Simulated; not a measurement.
Theory: DFT PBE, scalar-relativistic, plane waves, PAW. All cells share a 420 eV cutoff and Γ-centred k meshes spaced at most about 0.3 Å⁻¹ (2π included). No spin polarisation.

All energies are static (0 K, no zero-point motion).

Two relaxed structures of Zn₂SnO₄:

A.

```
Zn Sn O
1.0
     3.06975   -4.44906    0.00000
     3.06975    4.44906    0.00000
     0.00000    0.00000    3.14204
Zn Sn O
2 1 4
Direct
  0.50000 0.00000 0.50000
  0.00000 0.50000 0.50000
  0.00000 0.00000 0.00000
  0.77423 0.77423 0.50000
  0.22577 0.22577 0.50000
  0.76634 0.23366 0.00000
  0.23366 0.76634 0.00000
```

B.

```
Zn Sn O
1.0
     2.89481   -4.50598    0.00000
     2.89481    4.50598    0.00000
     0.00000    0.00000    3.27138
Zn Sn O
2 1 4
Direct
  0.66364 0.33636 0.50000
  0.33636 0.66364 0.50000
  0.00000 0.00000 0.00000
  0.77552 0.22448 0.00000
  0.24690 0.24690 0.50000
  0.75310 0.75310 0.50000
  0.22448 0.77552 0.00000
```

**Question.** Which would you expect to be lower, and how large is the difference?

**Answer.** B is lower, by 116 meV/atom. A has space group Cmmm (No. 65), 12.3 Å³/atom and a gap of 1.19 eV on its mesh; B has space group Cmmm (No. 65), 12.2 Å³/atom and a gap of 0.55 eV. Counting O atoms around Sn and Zn (those within 1.25 times the shortest such distance or 1.15 times the sum of covalent radii, 1.27 where that leaves under three), A has Zn 6, Sn 6 and B has Zn 4, Sn 6. In A, Zn has 6 O at 2.20–2.23 Å; Sn has 6 O at 2.08–2.10 Å; around O on a site of symmetry 2mm lie 2 Sn at 2.10 Å and 2 Zn at 2.23 Å; 1 more site not described. In B, Zn is surrounded by 2 O at 1.92 Å and 2 O at 2.08 Å; Sn has 2 O at 2.02 Å and 4 O at 2.17 Å; O on a site of symmetry m2m has 2 Zn at 1.92 Å and 1 Sn at 2.02 Å; 1 more site not described. Both come from invented guesses. The lowest form computed isn't among them: it has space group Imma (No. 74), 12.1 Å³/atom, is reached from a Materials Project cell and lies 28 meV/atom below the best shown.

Kohn–Sham gaps at this level usually fall short of measured ones. Cells relaxed within their symmetry can be saddle points. Some types were kept out of the candidates beforehand, so the set may lack a known form.
